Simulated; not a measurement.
The system is LaTe.

```
La Te
1.0
     0.00000    3.21800    3.21800
     3.21800    0.00000    3.21800
     3.21800    3.21800    0.00000
La Te
1 1
Direct
  0.00000 0.00000 0.00000
  0.50000 0.50000 0.50000
```

Base run:

* Program: an electronic-structure code
* Functional: LDA
* Potentials or basis: built-in PAW
* Cutoff: 420 eV (not typed: the program's choice for these potentials)
* k mesh: 7 × 7 × 7
* Occupations: fermi-dirac, width 0.05 eV
* Spin: no spin polarisation
* Hubbard terms: La f U = 8 eV

Its results: band gap on the k mesh none (metal or under the smearing width); pressure -1.3 GPa.

Problem. The run is repeated on the same cell with these changes: hubbard terms from La f U = 8 eV to La f U = 3 eV. What comes out?

Solution. Band gap on the k mesh none (metal or under the smearing width); pressure -2.1 GPa.

Caveats: the magnetic or orbital state may not be the lowest; spin-orbit coupling is left out, which moves the levels of the heavy elements; U without spin polarisation on a metal has little footing; the PAW data sets come from PBE, with cores solved anew for the run's functional, which leaves a small shift of forces and pressure; the U is typed as a test and isn't derived for this compound.

Timing: of two timed runs behind this (LDA+U band structure; inputs of 2 atoms), the shorter needed 3.5 s of wall time and the longer 3.9 s, on 2 threads of Arm Neoverse V2. Launch command: `dft run input.yaml --threads 2 --pin off --max-ram 5632MiB --backend cpu --events-out ev --progress --plain --runs-dir out`. The hosts were shared, so the times are rough. The program was a development build.
